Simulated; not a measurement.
Runs of the program on TeRh. It takes space group P6_3/mmc (No. 194, hexagonal). The conventional cell has a = 3.990 Å, b = 3.990 Å, c = 5.660 Å, α = 90.00°, β = 90.00°, γ = 120.00°. Te (site symmetry -6m2) has 6 Rh at 2.70 Å as nearest neighbours. Rh (site symmetry -3m) is surrounded by 6 Te at 2.70 Å and 2 Rh at 2.83 Å.

```tsv
task	level	k mesh	cutoff (eV)	points for each segment of the path	mesh quality	gap on the mesh (eV)	pressure (GPa)
band structure	LDA	5 × 5 × 3	420	14	coarse	none	(a)
single point	PBE0	5 × 5 × 3	420	-	coarse	none	-
band structure	HSE06	5 × 5 × 3	420	4	coarse	none	-
band structure	r2SCAN	5 × 5 × 3	500	14	coarse	none	3.3
```

Alike in all rows: potentials or basis built-in PAW; no spin polarisation; cell as given; smearing fermi-dirac 0.05 eV.

**Question.** Fill in the values left out.

**Answer.** (a) -3.1.

Caveats: all runs use coarse meshes; the PAW data sets come from PBE, with cores solved anew for the run's functional, which leaves a small shift of forces and pressure.

A k mesh can miss the band edges, and the runs leave out spin-orbit coupling on Rh, Te.

A gap of «none» marks a metal or a gap under the smearing width.

Not every run made on this cell is shown here.

Wall time of the runs with 4 atoms in the input: LDA band structure, 8.8 s; r2SCAN band structure, 12 s; PBE0 single point, 45 s; HSE06 band structure, 5.4 min. They ran on 2 threads of Arm Neoverse V2. This isn't a like-for-like benchmark. The hosts were shared, and the program was a development build.
